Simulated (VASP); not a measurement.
Here is a VASP 6.6.1 calculation.

The input INCAR:

```
PREC = Accurate ; ENCUT = 520
EDIFF = 1E-6 ; ISMEAR = -1
SIGMA = 0.02 ; LREAL = F
LASPH = T ; NELM = 100
ALGO = Fast ; ISIF = 2
LWAVE = F ; LCHARG = F
GGA = PE ; NBANDS = 32
```

KPOINTS

```
regular mesh
0
Gamma
  5 7 4
```

Contents of POSCAR:

```
LiHS
1.0
    6.1492500000      0.0000000000      0.0000000000
    0.0000000000      3.9379400000      0.0000000000
    0.0000000000      0.0000000000      7.8336700000
Li H S
4 4 4
Direct
    0.2497205619      0.4988019161      0.7482635556
    0.7502794381      0.5011980839      0.2482635556
    0.7502794381      0.4988019161      0.7482635556
    0.2497205619      0.5011980839      0.2482635556
    0.0000000000      0.9983110887      0.4348226619
    0.0000000000      0.0016889113      0.9348226619
    0.5000000000      0.1247091192      0.9998576701
    0.5000000000      0.8752908808      0.4998576701
    0.5000000000      0.4685378288      0.9995067109
    0.5000000000      0.5314621712      0.4995067109
    0.0000000000      1.0011371139      0.2618958459
    0.0000000000     -0.0011371139      0.7618958459
```

Potentials or basis: VASP PAW PBE potentials, release 64 (Li_sv, H, S).

Run with:

```console
$ cat potpaw_PBE.64/Li_sv/POTCAR potpaw_PBE.64/H/POTCAR potpaw_PBE.64/S/POTCAR > POTCAR
$ mpirun -np 1 vasp_std > vasp.out
```

**Question.** Predict the band gap on the k mesh.

**Answer.** 3.50 eV, direct.

**Question.** Predict the largest force.

**Answer.** 0.078 eV/Å.

Forces in eV/Å, atoms in the order of the input:
```
Li   0.001  0.003  0.002
Li  -0.001 -0.003  0.002
Li  -0.001  0.003  0.002
Li   0.001 -0.003  0.002
H    0.000  0.000 -0.078
H    0.000  0.000 -0.078
H    0.000  0.065  0.002
H    0.000 -0.065  0.002
S    0.000 -0.063 -0.004
S    0.000  0.063 -0.004
S    0.000  0.007  0.075
S    0.000 -0.007  0.075
```

Caveat: an odd mesh through Γ misses points on the zone boundary, where band edges often lie.

Timing: the PBE single point behind this (12 atoms in its input) needed 4.8 min (wall time) on one MPI rank of Intel Xeon Platinum 8375C (Ice Lake). The host was shared, so the time is rough.
